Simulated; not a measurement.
**MnI2 under changes of volume**

One of the cells (34.071 Å³/atom); the others are scaled copies at fixed shape and fractional positions:

```xyz
3
Lattice="4.1600 0.0000 0.0000 -2.0800 3.6027 0.0000 0.0000 0.0000 6.8200" Properties=species:S:1:pos:R:3 pbc="T T T"
I     2.0800    1.2009    5.1150
I     0.0000    2.4018    1.7050
Mn    0.0000    0.0000    0.0000
```

```yaml
Program: an electronic-structure code
Functional: LDA
Potentials_or_basis: all-electron LAPW, scalar-relativistic
Cutoff: 190 eV (chosen from the basis error)
Basis_error_allowed: 0.002 eV/atom
k_mesh: 7 × 7 × 4
Occupations: fermi-dirac, width 0.05 eV
Spin: collinear spin, ferromagnetic start
Starting_moments: "[0.0, 0.0, 4.0] μB"
```

```tsv
volume (Å³/atom)	energy over the lowest point (meV/atom)	pressure (GPa)	gap on the mesh (eV)	largest force (eV/Å)
32.026	0.00	-2.3	0.67	0.400
32.708	11.05	-2.9	0.75	0.493
33.389	24.65	-3.5	0.82	0.579
34.071	40.48	-4.0	0.89	0.657
34.752	?	?	?	?
35.433	77.78	-4.8	1.01	0.796
36.115	98.80	-5.1	1.06	0.857
```

What does the run at 34.752 Å³/atom give?

Energy over the lowest point 58.27 meV/atom; pressure -4.4 GPa; gap on the mesh 0.95 eV; largest force 0.730 eV/Å.

Worked out: A Birch-Murnaghan fit of order 3 (a polynomial in V^(-2/3)) to the other rows has no minimum within the range. It gives 58.28 meV/atom at 34.752 Å³/atom, against the run's 58.27, and -dE/dV = -4.4 GPa, against -4.4. A straight line through the other rows of the gap, of slope 3.24 eV per unit of ln V, gives 0.94 eV, against the run's 0.95.

Energies are extrapolated to zero smearing.

Caveats: spin-orbit coupling is left out, which moves the levels of the heavy elements; an odd mesh through Γ misses points on the zone boundary, where band edges often lie; the cell's inner coordinates are idealised or old, which leaves forces on the atoms.

Cost: 7 timed runs behind this (LDA single point; inputs of 3 atoms) took 12 to 14 s of wall time each (median 13 s), on 4 threads of Intel Xeon Platinum 8259CL (Skylake/Cascade Lake). Launch command: `dft run input.yaml --threads 4 --pin off --max-ram 12288MiB --backend cpu --events-out ev --progress --plain --runs-dir out`. The hosts were shared, and the program was a development build.
